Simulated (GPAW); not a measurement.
Here is a GPAW 26.7.0 calculation.

File run.py:

```python
from ase import Atoms
from ase.filters import FrechetCellFilter
from ase.io import write
from ase.optimize import BFGS
from gpaw import GPAW, PW, setup_paths

setup_paths.insert(0, '.')

atoms = Atoms(['Sn', 'Sn'],
              cell=[[-2.9401404553, 2.9401404553, 1.5993019889],
                    [2.9401404553, -2.9401404553, 1.5993019889],
                    [2.9401404553, 2.9401404553, -1.5993019889]],
              scaled_positions=[[0.0, 0.0, 0.0],
                                [0.75, 0.25, 0.5]],
              pbc=True)

calc = GPAW(mode=PW(600),
            xc='PBEsol',
            kpts={'size': (7, 7, 7), 'gamma': True},
            occupations={'name': 'fermi-dirac', 'width': 0.05},
            nbands=24,
            convergence={'density': 1e-05, 'forces': 0.0001},
            maxiter=150,
            txt='gpaw.txt')
atoms.calc = calc
opt = BFGS(FrechetCellFilter(atoms), trajectory='relax.traj', logfile='-')
done = opt.run(fmax=0.02, steps=60)
calc.write('gs.gpw')
write('result.traj', atoms)
print('Converged:', done)
print('Cell:', atoms.cell.cellpar().round(4))
print('Volume:', round(atoms.get_volume(), 4))
print(atoms.get_scaled_positions().round(5))
```

Potentials or basis: PAW data sets generated in the run's folder for this functional, pw.

Command:

```bash
$ gpaw-setup -f PBEsol Sn
$ OMP_NUM_THREADS=1 python run.py
```

**Question.** What does it give for the relaxed volume?

**Answer.** 26.70 Å³/atom.

**Question.** Predict the band gap on the k mesh.

**Answer.** None (metal or under the smearing width).

Final structure:
```
Sn
1.0
    -2.89510    2.89510    1.59306
     2.89510   -2.89510    1.59306
     2.89510    2.89510   -1.59306
Sn
2
Cartesian
  0.0000 0.0000 0.0000
  0.0000 2.8951 0.7965
```

Caveat: the real-space grid changes only in steps as the cell moves.

Run time: the PBEsol cell relaxation behind this (2 atoms in its input) needed 5.4 min (wall time) on one thread of AMD EPYC 7571. The host was shared with other jobs.
